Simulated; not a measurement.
**NiI2 under changes of volume**

One of the cells (28.618 Å³/atom); the others are scaled copies at fixed shape and fractional positions:

```
CELL_PARAMETERS angstrom
1.94600 1.12352 6.54467
-1.94600 1.12352 6.54467
0.00000 -2.24705 6.54467
ATOMIC_POSITIONS crystal
I 0.75000 0.75000 0.75000
I 0.25000 0.25000 0.25000
Ni 0.00000 0.00000 0.00000
```

```yaml
Program: an electronic-structure code
Functional: r2SCAN
Potentials_or_basis: all-electron LAPW, scalar-relativistic
Cutoff: 223 eV (chosen from the basis error)
Basis_error_allowed: 0.002 eV/atom
k_mesh: 8 × 8 × 8
Occupations: fermi-dirac, width 0.05 eV
Spin: collinear spin, ferromagnetic start
Starting_moments: "[0.0, 0.0, 1.0] μB"
```

```csv
volume (Å³/atom),energy over the lowest point (meV/atom),pressure (GPa),gap on the mesh (eV),largest force (eV/Å)
26.901,18.07,3.4,0.63,0.499
27.473,8.24,2.2,0.69,0.593
28.046,2.36,1.1,0.75,0.680
28.618,0.00,0.2,0.81,0.759
29.191,0.84,-0.6,0.86,0.832
29.763,4.53,-1.4,0.90,0.899
30.335,?,?,?,?
```

Task: What does the run at 30.335 Å³/atom give?

Result: Energy over the lowest point 10.75 meV/atom; pressure -2.1 GPa; gap on the mesh 0.94 eV; largest force 0.961 eV/Å.

Worked out: A Birch-Murnaghan fit of order 3 (a polynomial in V^(-2/3)) to the other rows has its minimum at 28.75 Å³/atom with B0 = V·E''(V) = 44 GPa and B' = 4.4 at fixed shape and positions, which overstates the stiffness. It gives 10.79 meV/atom at 30.335 Å³/atom, against the run's 10.75, and -dE/dV = -2.1 GPa, against -2.1. A straight line through the other rows of the gap, of slope 2.72 eV per unit of ln V, extrapolates to 0.96 eV, against the run's 0.94.

Energies are extrapolated to zero smearing.

Caveats: spin-orbit coupling is left out, which moves the levels of the heavy elements.

A mesh can miss the band edges.

Cost: 7 timed runs behind this (r2SCAN single point; inputs of 3 atoms) needed 31 to 33 s of wall time each (median 32 s), on 4 threads of AMD EPYC 7R43 (Zen 3). Launch command: `dft run input.yaml --threads 4 --pin off --max-ram 12288MiB --backend cpu --events-out ev --progress --plain --runs-dir out`. The hosts were shared, and the program was a development build.
